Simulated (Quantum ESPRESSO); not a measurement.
# CaGa2 under changes of volume

One of the cells (22.907 Å³/atom); the others are scaled copies at fixed shape and fractional positions:

```
Ga Ca
1.0
     4.23886    0.00000    0.00000
    -2.11943    3.67096    0.00000
     0.00000    0.00000    4.41641
Ga Ca
2 1
Direct
  0.66667 0.33333 0.50000
  0.33333 0.66667 0.50000
  0.00000 0.00000 0.00000
```

The cell comes from a database or a generator and needn't be the stable form of this composition.

```yaml
Program: Quantum ESPRESSO 7.5
Functional: PBE
Potentials_or_basis: SSSP 1.3 efficiency PBE
Cutoff: 952 eV
Density_cutoff: 7619 eV
k_mesh: 7 × 7 × 6
Occupations: fermi-dirac, width 0.05 eV
Spin: no spin polarisation
```

```tsv
volume (Å³/atom)	energy over the lowest point (meV/atom)	pressure (GPa)
21.533	?	?
21.991	17.03	3.7
22.449	7.94	2.4
22.907	2.39	1.3
23.366	0.00	0.2
23.824	0.45	-0.7
24.282	3.47	-1.6
```

Q: What does the run at 21.533 Å³/atom give?

A: Energy over the lowest point 30.03 meV/atom; pressure 5.2 GPa.

Worked out: A Birch-Murnaghan fit of order 3 (a polynomial in V^(-2/3)) to the other rows has its minimum at 23.52 Å³/atom with B0 = V·E''(V) = 49 GPa and B' = 4.5 at fixed shape and positions, which overstates the stiffness. It gives 30.05 meV/atom at 21.533 Å³/atom, against the run's 30.03, and -dE/dV = 5.3 GPa, against 5.2.

Energies are extrapolated to zero smearing.

Run times: 7 timed runs behind this (PBE single point; inputs of 3 atoms) needed 1.9 to 3.3 min of wall time each (median 2.4 min), on one thread of Arm Neoverse V2. Launch command: `OMP_NUM_THREADS=1 pw.x -in pw.in > pw.out`. The hosts were shared with other jobs.
